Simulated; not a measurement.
# SbAs: short molecular dynamics at 800 K

All numbers below come from DFT PBE, scalar-relativistic, plane waves, PAW. Settings: plane waves to 420 eV, k-mesh 2×2×2 (shifted by 0.5, 0.5, 0.5 steps), Fermi–Dirac smearing 0.069 eV. The mesh is coarse. Spin–orbit coupling is left out, which matters for the heavy elements here. No spin polarisation.

16 atoms, starting at 1.02 times the perfect crystal's volume (space group R-3m, the cell as given, not relaxed at this level); Nosé–Hoover thermostat at 800 K, fixed cell; 18 steps of 6 fs. The run is short and not equilibrated. The crystal has no gap, and so coarse a mesh can leave errors of tens of meV/atom and of a GPa or more. The time step is on the long side.

First frame:

```
Sb As
1.0
    -4.05216    7.01854    0.00000
     4.05216    7.01854    0.00000
     0.00000    4.67903   -7.27251
Sb As
8 8
Direct
  0.25000 0.25000 0.75000
  0.25000 0.25000 0.25000
  0.75000 0.25000 0.75000
  0.75000 0.25000 0.25000
  0.25000 0.75000 0.75000
  0.25000 0.75000 0.25000
  0.75000 0.75000 0.75000
  0.75000 0.75000 0.25000
  0.00000 0.00000 0.50000
  0.00000 0.00000 0.00000
  0.50000 0.00000 0.50000
  0.50000 0.00000 0.00000
  0.00000 0.50000 0.50000
  0.00000 0.50000 0.00000
  0.50000 0.50000 0.50000
  0.50000 0.50000 0.00000
```

| Item | Value |
| --- | --- |
| Mean temperature over the second half | 529 K |
| Mean pressure over the second half (kinetic part included) | 0.8 GPa |
| Mean potential energy above the perfect crystal (as given, at volume ratio 1; besides heat the difference comes from the volume, 2 % larger, and the crystal's own pressure of -1.2 GPa; the free energy holds the electrons' entropy) | 49 meV/atom |
| Drift of the conserved energy over the run | -0.14 meV/atom |
| Mean-square drift of As from first to last step (mean shift of all atoms removed) | 0.09 Å² |
| Mean-square drift of Sb from first to last step (mean shift of all atoms removed) | 0.08 Å² |

Pair distribution functions g(r), second half of the run, up to half the cell's height:

```csv
r (Å),As-Sb
2.45,0.0
2.55,0.9
2.65,1.6
2.75,3.5
2.85,5.5
2.95,5.7
3.05,5.6
3.15,2.4
3.25,1.4
```

Along the run (potential energy from its first value; pressure with the kinetic part):

```
t (fs) T (K)  ΔE_pot (meV/atom) P (GPa)
   0.0    800                0.0     -1.9
   6.0    789                1.3     -1.9
  12.0    758                5.1     -1.8
  18.0    709               11.1     -1.7
  24.0    646               18.9     -1.5
  30.0    574               27.9     -1.3
  36.0    499               37.4     -1.0
  42.0    429               46.4     -0.8
  48.0    371               54.0     -0.5
  54.0    333               59.3     -0.3
  60.0    321               61.6     -0.1
  66.0    338               60.5      0.1
  72.0    383               56.3      0.3
  78.0    452               49.6      0.5
  84.0    537               41.5      0.8
  90.0    627               33.3      1.1
  96.0    711               26.4      1.4
 102.0    777               22.0      1.9
 108.0    816               21.0      2.4
```

Cost: 1 run of about 9.4 core-minutes (earlier runs that led there not counted), on Arm Neoverse V1 (shared hosts).